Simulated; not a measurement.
# SnSb (Fm-3m): a single-point run

Aim: a sound single-point run of SnSb (Fm-3m). The structure is shown as the input types it.

Program: an electronic-structure code. Level of theory: DFT PBE, scalar-relativistic, plane waves, PAW. These are calculated values, not measurements.

### Step 1. The starting structure

It takes space group Fm-3m (No. 225, cubic). Conventional cell: a = 6.130 Å, b = 6.130 Å, c = 6.130 Å, α = 90.00°, β = 90.00°, γ = 90.00°. Around Sn (site symmetry m-3m) lie 6 Sb at 3.07 Å. Around Sb (site symmetry m-3m) lie 6 Sn at 3.07 Å.

Coordinates:

```cif
data_structure
_symmetry_space_group_name_H-M 'P 1'
_symmetry_Int_Tables_number 1
_cell_length_a 4.3346
_cell_length_b 4.3346
_cell_length_c 4.3346
_cell_angle_alpha 60.000
_cell_angle_beta 60.000
_cell_angle_gamma 60.000
_cell_volume 57.59
loop_
_atom_site_label
_atom_site_type_symbol
_atom_site_fract_x
_atom_site_fract_y
_atom_site_fract_z
_atom_site_occupancy
Sn1 Sn 0.00000 0.00000 0.00000 1
Sb1 Sb 0.50000 0.50000 0.50000 1
```

### Step 2. Input and run

File input.yaml:

```yaml
crystal:
  lattice:
    - [0.0, 3.0650000133, 3.0650000133]
    - [3.0650000133, 0.0, 3.0650000133]
    - [3.0650000133, 3.0650000133, 0.0]
  atoms:
    - { symbol: Sn, position: [0.0, 0.0, 0.0] }
    - { symbol: Sb, position: [0.5, 0.5, 0.5] }
basis:
  ecutwfc: 420
  ecutrho_ratio: 4
kpoints:
  mp_grid: { grid: [1, 1, 1] }
hamiltonian:
  xc: pbe
scf:
  occupations: { method: gaussian, width: 0.05 }
  max_iter: 60
output:
  forces: true
  stress: true
```

Command:

```console
$ dft run input.yaml --threads 4 --pin off --max-ram 8192MiB --backend cpu --events-out ev --progress --plain --runs-dir out
```

**Question.** How will this run end, and is anything wrong with its input?

This run ends as converged. It gives a pressure of 59 GPa, which is large; a structure far from rest gives such values too, whatever the setting.

The suspect setting: kpoints.mp_grid.grid is [1, 1, 1]. One k-point can't sample the Brillouin zone of so small a cell.

The test: set kpoints.mp_grid.grid to [6, 6, 6].

Timing: of two timed runs behind this (inputs of 2 atoms), the shorter took 0.26 s of wall time and the longer 0.4 s, on 4 threads of Arm Neoverse V2. For example: PBE single point, 0.4 s. The hosts were shared, so the times are rough. The program was a development build.
